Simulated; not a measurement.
Crystal: TaRu.

```xyz
2
Lattice="3.0530 0.0000 0.0000 0.0000 3.0530 0.0000 0.0000 0.0000 3.3890" Properties=species:S:1:pos:R:3 pbc="T T T"
Ta    1.5265    1.5265    1.6945
Ru    0.0000    0.0000    0.0000
```

Base run:

| Property | Result |
| --- | --- |
| Program | unnamed code |
| Functional | PBEsol |
| Potentials or basis | built-in PAW |
| Cutoff | 420 eV |
| Density cutoff | 1680 eV |
| k mesh | 9 × 9 × 8 |
| Occupations | fermi-dirac, width 0.05 eV |
| Spin | no spin polarisation |

Its results: band gap on the k mesh none (metal or under the smearing width); pressure -5.1 GPa.

Problem. The run is repeated on the same cell with these changes: functional from PBEsol to r2SCAN; cutoff from 420 eV to 500 eV; density cutoff from 1680 eV to 2000 eV. What comes out?

Solution. Band gap on the k mesh none (metal or under the smearing width); pressure -1.2 GPa.

Caveats: the PAW data sets come from PBE, with cores solved anew for the run's functional, which leaves a small shift of forces and pressure.

Not every run made on this cell is shown here.

Timing: of two timed runs behind this (inputs of 2 atoms), the shorter took 3.2 s of wall time and the longer 5.4 s, on one thread of Intel Xeon at 2.3 GHz. Of these: PBEsol single point, 3.2 s. The hosts were shared, so the times are rough. The program was a development build.
